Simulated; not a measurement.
Runs of the program on SiO2. Symmetry: Ima2, No. 46, orthorhombic system. The conventional cell has a = 10.217 Å, b = 7.958 Å, c = 4.957 Å, α = 90.00°, β = 90.00°, γ = 90.00°. Si (site symmetry 1) has 4 O at 1.61 to 1.62 Å as nearest neighbours. O (site symmetry 2) has 2 Si at 1.61 Å as nearest neighbours. Around O (site symmetry m) lie 2 Si at 1.62 Å. O (site symmetry 1) is surrounded by 2 Si at 1.62 Å.

| level | cutoff (eV) | gap on the mesh (eV) | pressure (GPa) | relaxed volume (Å³/atom) |
| --- | --- | --- | --- | --- |
| revPBE | 420 | (b) | 0.0 | 18.71 |
| RPBE | 420 | 5.56 | 0.0 | 18.73 |
| LDA | 420 | 5.68 | 0.0 | 17.70 |
| PBEsol | 420 | 5.72 | 0.0 | 18.06 |
| r2SCAN | 500 | 6.45 | 0.0 | 17.87 |
| BLYP | 420 | 5.62 | 0.0 | (a) |

Alike in all rows: task relaxation of cell and atoms; potentials or basis built-in PAW; no spin polarisation; cell relaxed; k mesh 6 × 6 × 6; smearing fermi-dirac 0.05 eV.

Fill in the values left out.

(a) 18.89; (b) 5.69.

Caveats: the plane-wave basis is chosen anew once the cell has moved, so the energies of steps on either side of that aren't comparable; the PAW data sets come from PBE, with cores solved anew for the run's functional, which leaves a small shift of forces and pressure.

A k mesh can miss the band edges.

Runs at the PBE level aren't shown here.

Wall time of the runs with 12 atoms in the input: RPBE cell relaxation, 2.4 min; revPBE cell relaxation, 2.8 min; LDA cell relaxation, 2.8 min; PBEsol cell relaxation, 2.8 min; BLYP cell relaxation, 3.1 min; r2SCAN cell relaxation, 3.3 min. They ran on 4 threads of Arm Neoverse V2. The times give a sense of scale, and aren't a controlled comparison. The hosts were shared, and the program was a development build.
